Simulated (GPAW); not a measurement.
MnAu, 2 atoms in the cell. Symmetry: Pm-3m, No. 221, cubic system. Conventional cell: a = 3.208 Å, b = 3.208 Å, c = 3.208 Å, α = 90.00°, β = 90.00°, γ = 90.00°. Au (site symmetry m-3m) is surrounded by 8 Mn at 2.78 Å. Around Mn (site symmetry m-3m) lie 8 Au at 2.78 Å. The cell comes from a database or a generator and needn't be the stable form of this composition.

```yaml
Program: GPAW 26.7.0
Task: relaxation of cell and atoms
Functional: PBEsol
Potentials_or_basis: PAW data sets generated in the run's folder for this functional
Cutoff: 600 eV
Basis: pw
k_mesh: 8 × 8 × 8
Occupations: fermi-dirac, width 0.05 eV
Spin: collinear spin, ferromagnetic start
Starting_moments: "[0.0, 4.0] μB"
Target_pressure: 10 GPa
Maxiter: 150
Optimizer: BFGS
Fmax: 0.02 eV/Å
Max_steps: 60
Target_pressure: 10 GPa
Convergence: density=1e-05 forces=0.0001
```

Potentials or basis: PAW data sets generated in the run's folder for this functional, pw.

Launch:

```sh
$ gpaw-setup -f PBEsol Au Mn
$ OMP_NUM_THREADS=1 python run.py
```

Hardware: 1 thread of Arm Neoverse V2 (shared host).

Task: How long does it take, and how much memory?

Result: Wall time 2.6 min on 1 thread of Arm Neoverse V2 (shared host), peak memory 0.3 GiB. Counts: scf iterations 58, plane waves 1141, bands 26, k points 35, ion steps 5.
